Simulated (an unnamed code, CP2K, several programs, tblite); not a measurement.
Energy against volume for SrBiO2I (started from an entry of an open crystallographic database), at fixed shape and fractional coordinates, computed by several methods (PBE and r2SCAN, where shown, with plane waves in the unnamed code); the cell shown is that of r2SCAN. With free coordinates or axes held, a curve is too stiff, and on another method's shape its minimum isn't the method's own volume. Space group Cmcm (No. 63), orthorhombic; conventional cell a = 5.906 Å, b = 13.706 Å, c = 5.764 Å, 23.33 Å³ an atom. Sr is surrounded by 4 O at 2.50 Å and 4 I at 3.55–3.70 Å; Bi is surrounded by 4 O at 2.22 Å; I is surrounded by 4 Sr at 3.55–3.70 Å; O is surrounded by 2 Bi at 2.22 Å and 2 Sr at 2.50 Å. Spin-unpolarised throughout; all numbers are computed. Energies count from each curve's lowest point; fits are third-order Birch-Murnaghan.

```cif
data_structure
_symmetry_space_group_name_H-M 'P 1'
_symmetry_Int_Tables_number 1
_cell_length_a 7.4622
_cell_length_b 7.4622
_cell_length_c 5.7642
_cell_angle_alpha 90.000
_cell_angle_beta 90.000
_cell_angle_gamma 133.377
_cell_volume 233.30
loop_
_atom_site_label
_atom_site_type_symbol
_atom_site_fract_x
_atom_site_fract_y
_atom_site_fract_z
_atom_site_occupancy
Sr1 Sr 0.59294 0.40706 0.25000 1
Sr2 Sr 0.40706 0.59294 0.75000 1
Bi1 Bi 0.92701 0.07299 0.25000 1
Bi2 Bi 0.07299 0.92701 0.75000 1
I1 I 0.25597 0.74403 0.25000 1
I2 I 0.74403 0.25597 0.75000 1
O1 O 0.23002 0.23002 0.00000 1
O2 O 0.76998 0.76998 0.50000 1
O3 O 0.76998 0.76998 0.00000 1
O4 O 0.23002 0.23002 0.50000 1
```

GFN2-xTB (tblite), on the shape of the cell shown, as a cluster of 80 atoms at the zone centre:
```tsv
V (Å³/atom)	E (meV/atom)
20.530	0.00
21.930	3.91
23.330	26.64
24.730	65.55
26.129	108.81
```
The lowest point is an end point, so the minimum isn't bracketed.

Q: PBE, on the shape of its own relaxed cell, gives
```
V (Å³/atom)  E (meV/atom)
     22.597         19.19
     23.319          4.56
     24.040          0.00
     24.761          4.02
     25.482         15.34
```
What equilibrium volume and bulk modulus follow?

A: V₀ = 24.04 Å³ an atom and B₀ = 63 GPa.

light PBE (260 eV, its own mesh), on the shape of the cell shown:

| V (Å³/atom) | E (meV/atom) |
| --- | --- |
| 21.463 | 67.62 |
| 22.397 | 7.67 |
| 23.330 | 0.00 |
| 24.263 | 3.48 |
| 25.196 | 16.73 |
| 26.129 | 34.11 |

The points scatter about a smooth fit, as a low cutoff and a light mesh can make them, so no fit is quoted.

PBE/DZVP (CP2K), on the shape of the cell shown:
```tsv
V (Å³/atom)	E (meV/atom)
20.530	177.03
21.930	67.69
23.330	13.53
24.730	0.00
26.129	16.77
```
V₀ = 24.59 Å³ an atom and B₀ = 62 GPa.

PBE/SZV (CP2K), on the shape of the cell shown:

| V (Å³/atom) | E (meV/atom) |
| --- | --- |
| 20.530 | 432.03 |
| 21.930 | 236.37 |
| 23.330 | 110.23 |
| 24.730 | 35.67 |
| 26.129 | 0.00 |

The lowest point is an end point, so the minimum isn't bracketed.

Wall-clock times, where recorded: PBE single point in the unnamed code (11 runs, 10 atoms), 1.6 to 11 s each on 2 threads. They ran on Arm Neoverse V1. The times give a sense of scale. The hosts were shared, so the times are rough. The unnamed code was a development build.
